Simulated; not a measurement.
Crystal: CrB2.

```xyz
3
Lattice="2.9700 0.0000 0.0000 -1.4850 2.5721 0.0000 0.0000 0.0000 3.0700" Properties=species:S:1:pos:R:3 pbc="T T T"
Cr    0.0000    0.0000    0.0000
B     1.4850    0.8574    1.5350
B     0.0000    1.7147    1.5350
```

Base run:

* Program: an electronic-structure code
* Functional: LDA
* Potentials or basis: all-electron LAPW, scalar-relativistic
* Cutoff: 298 eV (chosen from the basis error)
* Basis error allowed: 0.002 eV/atom
* k mesh: 10 × 10 × 9
* Occupations: fermi-dirac, width 0.05 eV
* Spin: collinear spin, ferromagnetic start
* Starting moments: [3.0, 0.0, 0.0] μB

Its results: pressure -19.7 GPa; net moment 0.86 μB per cell; site moments Cr +0.84; B -0.00 μB.

Question: The run is repeated on the same cell with these changes: functional from LDA to r2SCAN. What comes out?

Answer: Pressure 1.4 GPa; net moment 2.03 μB per cell; site moments Cr +2.14; B -0.05 μB.

Caveats: a cell with one magnetic atom can't hold antiferromagnetic order, which such compounds often take.

Wall time of the runs with 3 atoms in the input: LDA band structure, 9.4 s; r2SCAN band structure, 12 s. They ran on 4 threads of AMD EPYC 7R43 (Zen 3). The times give a sense of scale, and aren't a controlled comparison. The hosts were shared, so the times are rough. The program was a development build.
